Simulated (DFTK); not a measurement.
Crystal: InP.

```
In P
1.0
     4.16811    0.00000    0.00000
    -2.08406    3.60969    0.00000
     0.00000    0.00000    6.83999
In P
2 2
Direct
  0.33333 0.66667 0.00020
  0.66667 0.33333 0.50020
  0.33333 0.66667 0.37480
  0.66667 0.33333 0.87480
```

Measurements of this composition are mostly on another form, of space group No. 216.

Base run:

```yaml
Program: DFTK 0.8.2
Functional: TASK
Potentials_or_basis: cp2k.nc.sr.pbe.v0_1.largecore.gth (PBE, GTH, large core)
Cutoff: 871 eV
k_mesh: 5 × 5 × 3
Occupations: fermi-dirac, width 0.05 eV
Spin: no spin polarisation
```

Its results: band gap on the k mesh 1.52 eV, direct.

Question: The run is repeated on the same cell with these changes: functional from TASK to BJ06. What comes out?

Answer: Band gap on the k mesh 1.59 eV, direct.

Caveats: the program warned that the kinetic-energy density falls under its von Weizsäcker bound, which can give unphysical results; spin-orbit coupling is left out, which moves the levels of the heavy elements; this set keeps more shells in the core, which shifts pressures and gaps; the program leaves the constant c of mgga_x_tb09 at 1, so the potential is Becke-Johnson's (BJ06) and not Tran and Blaha's, with levels but no total energy (some runs).

Time and hardware: of two timed runs behind this (inputs of 4 atoms), the shorter took 3.9 min of wall time and the longer 6 min, on one thread of Intel Xeon 6975P-C (Granite Rapids). Among them: TASK band structure, 6 min. Launch command: `julia --threads=1 run.jl`. The hosts were shared with other jobs.
